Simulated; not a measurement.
A crystal relaxed with r2SCAN has space group Pnnm (No. 58) and a = 5.250 Å, b = 5.967 Å, c = 2.872 Å.

| atom | site | x | y | z |
| --- | --- | --- | --- | --- |
| Fe | 2a | 0.0000 | 0.0000 | 0.0000 |
| Xx | 4g | 0.1787 | 0.3630 | 0.0000 |

With r2SCAN the valence top lies at k = (0, 0.495, 0.182) and the conduction bottom at Γ–Z (0.56 of the way from Γ), 0.51 eV higher; the smallest vertical gap, at k = (0, 1/4, 1/4), is 0.69 eV. With HSE06 the valence top lies at R and the conduction bottom at Γ–Z (0.56 of the way from Γ), 1.33 eV higher; the smallest vertical gap, at k = (0, 1/4, 1/4), is 1.69 eV. PBE gives an indirect gap of 0.27 eV, from Y–T (0.40 of the way from Y) to Γ–Z (0.60 of the way from Γ); the least direct gap is 0.48 eV at k = (0, 1/4, 1/4). Meshes: r2SCAN 6×4×8, HSE06 4×4×6, PBE 6×4×8.

Q: Which element is Xx?
A. As
B. Bi
C. P
D. Sb

A: A. Xx is As: FeAs₂ (Pnnm) from a database structure. Around Fe lie 6 As at 2.36 Å; around As lie 3 Fe at 2.36 Å and 1 As at 2.49 Å.

Spin-unpolarised throughout; all numbers are computed.

Spin-orbit coupling is left out.

Where an edge lies off the special points, it is a point of the mesh or the k point where a search put PBE's edge or least direct gap, reused for the other functionals, whose own edges may lie a little apart; PBE's own value is read along its path and can be a few hundredths of an eV high.

Coordinates of k points refer to the reciprocal vectors of the primitive cell of the runs.

The meshes of the hybrids are coarse, so their gaps aren't converged to the digits shown.

Timing: 7 timed runs behind this (inputs of 6 atoms) took 6.3 s to 3.7 min of wall time each (median 18 s), on 4 threads of Arm Neoverse V1. Of these: PBE band structure, 8 s; r2SCAN single point, 15 s; PBE relaxation, 18 s; r2SCAN relaxation, 54 s; HSE06 single point, 3.7 min. Each time covers all that its run computed. The hosts were shared, and the program was a development build.
